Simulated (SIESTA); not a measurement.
# Ni3Pt in SIESTA: the effect of starting spin order

The system is Ni3Pt.

```
CELL_PARAMETERS angstrom
3.62457 0.00000 0.00000
0.00000 3.62457 0.00000
0.00000 0.00000 3.62457
ATOMIC_POSITIONS crystal
Pt 0.00000 0.00000 0.00000
Ni 0.50000 0.50000 0.00000
Ni 0.00000 0.50000 0.50000
Ni 0.50000 0.00000 0.50000
```

The cell comes from a database or a generator and needn't be the stable form of this composition.

Alike in all runs:

```yaml
Program: SIESTA 5.4.2
Task: single point
Functional: PBEsol
Potentials_or_basis: PseudoDojo 0.4 standard (PBEsol files)
Basis: DZP (energy shift 0.003 Ry; two zetas on semicore shells)
Grid_cutoff: 800 Ry
Energy_shift: 0.003 Ry
k_mesh: 7 × 7 × 7
Occupations: fermi-dirac, width 0.05 eV
```

Question: One run gave: energy over the lowest run 30.6 meV/atom; final net moment 0.00 μB; final largest site moment 0.00 μB. Which starting spin order did it use?
A. fm
B. fm_larger
C. nm
D. afm

Answer: C.

```csv
starting spin order,spin,starting moments,energy over the lowest run (meV/atom),final net moment (μB),final largest site moment (μB)
nm,"collinear spin, zero start","[0.0, 0.0, 0.0, 0.0] μB",30.6,0.00,0.00
fm,"collinear spin, ferromagnetic start","[0.0, 1.0, 1.0, 1.0] μB",0.0,2.15,0.63
fm_larger,"collinear spin, fm_larger start","[0.0, 2.5, 2.5, 2.5] μB",0.0,2.15,0.63
afm,"collinear spin, antiferromagnetic start","[0.0, 1.0, -1.0, 1.0] μB",0.0,2.15,0.63
```

Cost: 4 timed runs behind this (PBEsol single point; inputs of 4 atoms) took 1.9 to 6.1 min of wall time each, on one thread of Arm Neoverse V2. Launch command of the longest: `siesta < Ni3Pt.fdf > Ni3Pt.out 2>&1`. The hosts were shared, so the times are rough.
